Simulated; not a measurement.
The system is SiO2.

```xyz
12
Lattice="-5.1085 3.9790 2.4783 5.1085 -3.9790 2.4783 5.1085 3.9790 -2.4783" Properties=species:S:1:pos:R:3 pbc="T T T"
Si    4.0681   -2.8378    2.4783
Si    1.0404    6.8167    0.0000
Si    6.1489    1.1412    0.0000
Si   -1.0404    2.8378    2.4783
O     0.0000    0.0000    4.4891
O     0.0000    3.9790    2.0108
O     7.6628    0.6006   -0.2060
O    -2.5543    3.3784    2.2722
O     4.2980   -1.5167    1.5624
O     5.9190    1.5167    1.5624
O     5.9190    2.4623   -0.9158
O    -0.8105    1.5167    1.5624
```

```yaml
Program: an electronic-structure code
Task: relaxation of cell and atoms
Functional: PBE
Dispersion: D3(BJ)-ATM
Potentials_or_basis: built-in PAW
Cutoff: "420 eV (not typed: the program's choice for these potentials)"
k_mesh: 6 × 6 × 6
Occupations: fermi-dirac, width 0.05 eV
Spin: no spin polarisation
```

At the start: volume 16.79 Å³/atom.

Question: Where does the relaxation end?

Answer: It ends after 13 steps and the volume is 17.78 Å³/atom (+5.9 %); space group Ima2 (No. 46, to 0.05 Å).

Step by step:
| step | energy change (eV) | largest force (eV/Å) | volume (Å³) |
| --- | --- | --- | --- |
| 1 | 0.0000 | 0.3975 | 201.50 |
| 2 | -0.0193 | 0.2589 | 203.39 |
| 3 | -0.0330 | 0.1265 | 206.78 |
| 4 | -0.0372 | 0.0228 | 208.79 |
| 5 | -0.0359 | 0.0269 | 209.61 |
| 6 | -0.0358 | 0.0051 | 209.68 |
| 7 | -0.0694 | 0.0052 | 209.68 |
| 8 | -0.0673 | 0.0078 | 212.30 |
| 9 | -0.0668 | 0.0024 | 212.55 |
| 10 | -0.0768 | 0.0024 | 212.55 |
| 11 | -0.0756 | 0.0021 | 213.21 |
| 12 | -0.0753 | 0.0111 | 213.34 |
| 13 | -0.0778 | 0.0111 | 213.34 |

Final structure:
```
Si O
1.0
    -5.01261    4.20641    2.52957
     5.01261   -4.20641    2.52957
     5.01261    4.20641   -2.52957
Si O
4 8
Direct
  0.14702 0.90376 0.05142
  0.85234 0.09560 0.94858
  0.14702 0.59560 0.74325
  0.85234 0.40376 0.25675
  0.92511 0.92511 0.00000
  0.92511 0.42511 0.50000
  0.05659 0.71782 0.83877
  0.87905 0.21782 0.16123
  0.09680 0.73476 0.22928
  0.50548 0.86753 0.77072
  0.09680 0.36753 0.86204
  0.50548 0.23476 0.13796
```

Caveat: the plane-wave basis is chosen anew once the cell has moved, so the energies of steps on either side of that aren't comparable; the pressure holds a Pulay correction of +0.4 GPa for the finite cutoff.

Time and hardware: the run behind this (12 atoms in its input) took 2.7 min of wall time on 4 threads of Arm Neoverse V1, with a peak memory of 0.73 GiB. Command: `dft run input.yaml --threads 4 --pin off --max-ram 11264MiB --backend cpu --events-out ev --progress --plain --runs-dir out`. The host was shared, so the time is rough. The program was a development build.
